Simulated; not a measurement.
The system is SiO2.

```xyz
12
Lattice="-5.1085 3.9790 2.4783 5.1085 -3.9790 2.4783 5.1085 3.9790 -2.4783" Properties=species:S:1:pos:R:3 pbc="T T T"
Si    4.0681   -2.8378    2.4783
Si    1.0404    6.8167    0.0000
Si    6.1489    1.1412    0.0000
Si   -1.0404    2.8378    2.4783
O     0.0000    0.0000    4.4891
O     0.0000    3.9790    2.0108
O     7.6628    0.6006   -0.2060
O    -2.5543    3.3784    2.2722
O     4.2980   -1.5167    1.5624
O     5.9190    1.5167    1.5624
O     5.9190    2.4623   -0.9158
O    -0.8105    1.5167    1.5624
```

Base run:

| Quantity | Value |
| --- | --- |
| Program | unnamed code |
| Functional | PBE |
| Potentials or basis | built-in PAW |
| Cutoff | 250 eV |
| Density cutoff | 1000 eV |
| k mesh | 6 × 6 × 6 |
| Occupations | fermi-dirac, width 0.05 eV |
| Spin | no spin polarisation |

Its results: band gap on the k mesh 5.60 eV, indirect (least direct gap 5.85 eV); pressure 5.0 GPa; largest force 0.696 eV/Å.

Question: The run is repeated on the same cell with these changes: functional from PBE to r2SCAN; cutoff from 250 eV to 500 eV (not typed: the program's choice for these potentials). What comes out?

Answer: Band gap on the k mesh 6.47 eV, indirect (least direct gap 6.75 eV); pressure -0.9 GPa; largest force 0.398 eV/Å.

r2SCAN gives the wider gap, since meta-GGAs in the generalised Kohn-Sham scheme recover part of the derivative discontinuity.

Caveats: the pressure holds a Pulay correction of +54.3 GPa for the finite cutoff (some runs); the cutoff lies under the one recommended for these potentials (some runs); the PAW data sets come from PBE, with cores solved anew for the run's functional, which leaves a small shift of forces and pressure (some runs).

Wall time of the runs with 12 atoms in the input: PBE single point, 5.5 s; r2SCAN band structure, 76 s. They ran on 4 threads of Arm Neoverse V1. Launch command: `dft run input.yaml --threads 4 --pin off --max-ram 11264MiB --backend cpu --events-out ev --progress --plain --runs-dir out`. This isn't a like-for-like benchmark. The hosts were shared, and the program was a development build.
